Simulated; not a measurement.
These are results of DFT PBE, scalar-relativistic, plane waves, PAW, not measurements. Settings: cutoff 420 eV, Γ-centred meshes spaced at most about 0.3 Å⁻¹, and about 0.25 Å⁻¹ or finer for metals (2π included), Gaussian smearing. Collinear spin in cells that started with moments and kept them past the coarse steps, no spin elsewhere.

Temperature and zero-point effects are left out.

Compare these two cells of Fe₂B, each relaxed at this level.

1. (site moments Fe 2.0 (×2); B -0.1 μB)

Space group P4/mmm (No. 123). a = 3.490 Å, b = 3.490 Å, c = 2.494 Å, α = 90.00°, β = 90.00°, γ = 90.00°
```csv
atom,site,symmetry,x,y,z
Fe,2e,mmm.,0.0000,0.5000,0.5000
B,1a,4/mmm,0.0000,0.0000,0.0000
```

2. (site moments Fe 1.9 (×4); B -0.1 (×2) μB)

Space group I4/mcm (No. 140). a = 5.049 Å, b = 5.049 Å, c = 4.231 Å, α = 90.00°, β = 90.00°, γ = 90.00°
```csv
atom,site,symmetry,x,y,z
Fe,8h,m.2m,0.1667,0.6667,0.0000
B,4a,422,0.0000,0.0000,0.2500
```

Question: Which is lower in energy, and by how much?

Answer: Cell 2 is lower, by 0.38 eV/atom. Cell 1 has space group P4/mmm (No. 123), 10.1 Å³/atom and no gap on its mesh; cell 2 has space group I4/mcm (No. 140), 9.0 Å³/atom and no gap. The denser one is the lower, and pressure would at first widen the difference. In cell 1, around Fe lie 4 B at 2.14 Å and 6 Fe at 2.47–2.49 Å; around B lie 8 Fe at 2.14 Å and 2 B at 2.49 Å. In cell 2, Fe has 4 B at 2.16 Å, 3 Fe at 2.38–2.43 Å and 8 Fe at 2.66–2.70 Å; around B lie 2 B at 2.12 Å and 8 Fe at 2.16 Å. Origin: cell 1 is a cell as deposited in COD, relaxed; cell 2 is a cell as deposited in COD, relaxed.

The magnetic state reached may not be the lowest. Some structure types and database cells were kept out of the candidates from the start, so a known form may be missing.

Run times: of two of the runs behind this (PBE cell relaxation; inputs of 3 to 6 atoms), the shorter took 7.9 min of wall time and the longer 10 min, on one thread of Intel Xeon at 2.5 GHz (Skylake/Cascade Lake). Launch command: `dft run input.yaml --threads 1 --pin off --max-ram 2560MiB --backend cpu --events-out ev --progress --plain --runs-dir out`. The hosts were shared, and the program was a development build.
